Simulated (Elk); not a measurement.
## Sc L2,3-edge absorption of ScPt₃

```xyz
4
Lattice="3.9540 0.0000 0.0000 0.0000 3.9540 0.0000 0.0000 0.0000 3.9540" Properties=species:S:1:pos:R:3 pbc="T T T"
Sc    0.0000    0.0000    0.0000
Pt    0.0000    1.9770    1.9770
Pt    1.9770    0.0000    1.9770
Pt    1.9770    1.9770    0.0000
```

Atom numbers follow the list: Sc1, Pt2, Pt3, Pt4.

The geometry is COD entry 1523300, unchecked; take it as a test cell.

Spin polarisation is left out, and whether a magnetic state lies lower isn't shown here.

Computed with Elk 11.2.3 with local patches, DFT, PBE, all-electron APW+lo, Dirac cores, scalar-relativistic bands with second-variational spin-orbit coupling.

Numerical set-up: a Γ-centred 7×7×7 k mesh, Fermi–Dirac smearing of 0.272 eV, R·Kmax = 8 on the mean sphere radius, lmax = 10, no spin polarisation; no run of a second program bears this one out, and levels, gaps and moments can depend on Elk's basis and start; Elk's second-variational spin–orbit coupling lacks p1/2 local orbitals, so p splittings of heavy atoms come out low, by 10 to 20 %.

The Sc 2p shell is put among the bands by a local orbital, and Im ε is summed over dipole transitions between independent particles: no core hole and no many-body shifts, Lorentzian width 0.27 eV, then smoothed by a Gaussian of σ = 0.45 eV. The mean is that of the xx, yy and zz components. Energies count from the threshold (the core level to the lowest empty state), 381 eV on the Kohn–Sham scale; measured edges lie higher. Transitions from the deeper spin–orbit partner start 4.6 eV higher, and overlap the range shown. Heights depend on the basis, and the smearing of the occupations adds weight just under the threshold. Peak positions grow less certain, by 1 to 2 eV, past some 12 eV over an onset, and fine ripples come from the finite k mesh.

Intensity scaled to 100 at the maximum of the mean:

| E − threshold (eV) | mean |
| --- | --- |
| -1.5 | 2 |
| -0.7 | 4 |
| 0.1 | 7 |
| 0.9 | 18 |
| 1.7 | 63 |
| 2.5 | 100 |
| 3.3 | 83 |
| 4.1 | 59 |
| 4.9 | 59 |
| 5.7 | 57 |
| 6.5 | 64 |
| 7.3 | 74 |
| 8.1 | 61 |
| 8.9 | 45 |
| 9.7 | 39 |
| 10.5 | 31 |
| 11.3 | 28 |
| 12.1 | 26 |
| 12.8 | 25 |
| 13.6 | 24 |
| 14.4 | 24 |
| 15.2 | 25 |
| 16.0 | 25 |
| 16.8 | 22 |
| 17.6 | 17 |

List the distinct peaks of the mean spectrum (prominence of 5 units or more within this range), on the full energy grid.

2.5 eV (100), 7.1 eV (74).

The Elk run behind this (4 atoms in its input) took 12 min of wall time on one thread of Arm Neoverse V1. The command was `OMP_NUM_THREADS=1 elk`. The host was shared with other jobs, which can slow a run.
